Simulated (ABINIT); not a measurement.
Write the native input for ABINIT 10.8.3 (patched build) that does the following.

```yaml
Task: real-space fields
Functional: PW91
Potentials_or_basis: PseudoDojo NC FR PBE v0.4 stringent
Cutoff: 1116 eV
k_mesh: 8 × 8 × 7
Occupations: fermi-dirac, width 0.05 eV
Spin: spin-orbit coupling, no magnetisation
```

The structure of NbB2 lies in POSCAR:

```
NbB2
1.0
    3.0860000000      0.0000000000      0.0000000000
   -1.5430000000      2.6725543961      0.0000000000
    0.0000000000      0.0000000000      3.3060000000
Nb B
1 2
Direct
    0.0000000000      0.0000000000      0.0000000000  Nb
    0.6666666667      0.3333333333      0.5000000000  B
    0.3333333333      0.6666666667      0.5000000000  B
```

These files were run (other wordings do the same):

run.abi

```
# Pseudopotentials
pp_dirpath "./"
pseudos "Nb.upf, B.upf"

# Structure
structure "poscar:POSCAR"
natom 3

# Plane-wave basis
ecut 41.0

# k points
kptopt 1
ngkpt 8 8 7
nshiftk 1
shiftk 0.0 0.0 0.0

# Exchange and correlation
ixc -109134

# Bands and occupations
nband 28
occopt 3
tsmear 0.00183747

# Spin
nspinor 2
nspden 1
so_psp 2*1

# SCF cycle
nstep 100
tolvrs 1.0e-10

# Output
iomode 3
prtwf 0
prteig 0
prtebands 0
prtden 1
prtvha 1
prtvclmb 1
prtpot 1
```

Potentials or basis: PseudoDojo NC FR PBE v0.4 stringent.

Command:

```sh
$ abinit run.abi > log 2>&1
```

It gave:

```
Pressure                                              : 7.4 GPa
Band gap on the k mesh                                : none (metal or under the smearing width)
Valence electrons inside the program's atomic spheres : Nb 9.50; B 2.82
```

Caveat: the potentials were made for another functional, which shifts forces and pressure.

Run time: 4.1 min on 1 thread of Arm Neoverse V1, with other jobs on the host, peak memory 0.15 GiB.
